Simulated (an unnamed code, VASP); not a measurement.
TiPt: VASP beside the unnamed code

Contents of INCAR:

```
SYSTEM = TiPt
ALGO = Normal
EDIFF = 1E-6
EDIFFG = -0.005
ENCUT = 600
GGA = PE
IBRION = 2
ISIF = 3
ISMEAR = -1
LASPH = .True.
LCHARG = .False.
LREAL = .False.
LWAVE = .False.
NELM = 60
NSW = 100
PREC = Accurate
SIGMA = 0.05
```

File KPOINTS:

```
k-points
0
Gamma
  10 10 10
  0 0 0
```

Contents of POSCAR:

```
TiPt
1.0
    3.1471886123      0.0000000000      0.0000000000
    0.0000000000      3.1471886123      0.0000000000
    0.0000000000      0.0000000000      3.1471886123
Ti Pt
1 1
Direct
    0.5000000000      0.5000000000      0.5000000000
    0.0000000000      0.0000000000      0.0000000000
```

Input for the unnamed code:

```yaml
crystal:
  lattice:
    - [3.1471886123, 0.0, 0.0]
    - [0.0, 3.1471886123, 0.0]
    - [0.0, 0.0, 3.1471886123]
  atoms:
    - { symbol: Ti, position: [0.5, 0.5, 0.5] }
    - { symbol: Pt, position: [0.0, 0.0, 0.0] }
kpoints:
  mp_grid: { grid: [10, 10, 10] }
scf:
  occupations: { method: fermi_dirac, width: 0.05 }
hamiltonian:
  xc: pbe
  pseudopotentials: { kind: paw }
output:
  forces: true
  stress: true
  efg: { contact_densities: true }
relax:
  f_tol: 0.005
  max_steps: 80
  cell: {}
```

Alike in both runs: task relaxation of cell and atoms; functional PBE; k mesh 10 × 10 × 10; occupations fermi-dirac, width 0.05 eV; no spin polarisation.

|  | VASP | unnamed code |
| --- | --- | --- |
| version | VASP 6.6.1 | unnamed code |
| potentials or method | VASP PAW PBE potentials, release 64 (Ti_sv, Pt) | PAW with the unnamed code's default frozen-core files, scalar-relativistic |
| plane-wave cutoff (eV) | 600 | 420 |
| valence electrons in the cell | 22 | 30 |

```tsv
	VASP	unnamed code	unnamed code less VASP
relaxed volume (Å³/atom)	16.07	16.09	+0.019
relaxed cell length with the largest relative difference (Å)	3.179	3.181	+0.0013
energy change over the relaxation (meV/atom)	-9	-9	-0.6
```

The two sets of potentials don't hold the same shells in valence. The unnamed code warned: «gradients_without_spin_orbit».

The runs have no spin-orbit coupling, so splittings on Pt are missing.

Run times:

- unnamed code: 6.6 s of wall time on 1 thread of an Intel Xeon 6975P-C (Granite Rapids), started by `dft run input.yaml --threads 1 --pin off --max-ram 2048MiB --backend cpu --events-out ev --progress --plain --runs-dir out`.

Each run was timed once on a shared host, so it is rough. The unnamed code's time covers its whole relaxation, of 5 steps. The unnamed code was a development build.
